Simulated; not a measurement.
Runs of the program on SbAs. It takes space group R3m (No. 160, trigonal). The conventional cell has a = 4.065 Å, b = 4.065 Å, c = 11.150 Å, α = 90.00°, β = 90.00°, γ = 120.00°. Sb (site symmetry 3m) has 3 As at 2.73 Å as nearest neighbours. Around As (site symmetry 3m) lie 3 Sb at 2.73 Å. The cell is a database's computed one.

| task | level | potentials or basis | k mesh | cutoff (eV) | smearing | basis error allowed | gap on the mesh (eV) | pressure (GPa) | largest force (eV/Å) |
| --- | --- | --- | --- | --- | --- | --- | --- | --- | --- |
| elastic constants | PBEsol | all-electron LAPW, scalar-relativistic | 6 × 6 × 6 | 272 | fermi-dirac 0.05 eV | 0.001 eV/atom | none | (a) | 0.05 |
| band structure | r2SCAN | all-electron LAPW, scalar-relativistic | 8 × 8 × 8 | 251 | fermi-dirac 0.05 eV | 0.001 eV/atom | - | (b) | 0.07 |
| single point | PBEsol | all-electron LAPW, scalar-relativistic | 5 × 5 × 5 | 251 | fermi-dirac 0.03 eV | 0.001 eV/atom | 0.15 | (c) | 0.02 |
| density of states | PBEsol | all-electron PAW datasets made for the crystal | 8 × 8 × 8 | 160 | fermi-dirac 0.05 eV | - | none | -1.7 | 0.10 |
| phonons | PBEsol | all-electron LAPW, scalar-relativistic | 8 × 8 × 8 | 272 | fermi-dirac 0.05 eV | 0.001 eV/atom | none | - | 0.10 |

Alike in all rows: no spin polarisation; cell as given.

Estimate the missing entries.

(a) -1.8; (b) -0.2; (c) -2.0.

Caveats: a metal's response needs a denser mesh (some runs); spin-orbit coupling is left out, which moves the levels of the heavy elements (some runs); the k mesh is thin for a metal, which can move the energy by tens of meV per atom (some runs); elastic constants of metals need much finer meshes, so these are rough (some runs); an odd mesh through Γ misses points on the zone boundary, where band edges often lie (some runs); the program warned that the printed levels may be off, so bands, gaps and densities of states are rough (some runs).

A k mesh can miss the band edges, and the runs leave out spin-orbit coupling on As, Sb.

A gap of «none» marks a metal or a gap under the smearing width.

The runs don't all hold the same shells in valence.

Timing: 5 timed runs behind this took 4.6 s to 2.3 min of wall time each (median 52 s), on one thread of Arm Neoverse V1 or Intel Xeon 6975P-C (Granite Rapids). For example: PBEsol single point (2 atoms), 4.6 s; r2SCAN band structure (2 atoms), 52 s; PBEsol elastic-constant run (2 atoms), 92 s; PBEsol phonon run, 2.3 min. Launch command: `dft run input.yaml --threads 1 --pin off --max-ram 3072MiB --backend cpu --events-out ev --progress --plain --runs-dir out`. This isn't a like-for-like benchmark. The hosts were shared, and the program was a development build.
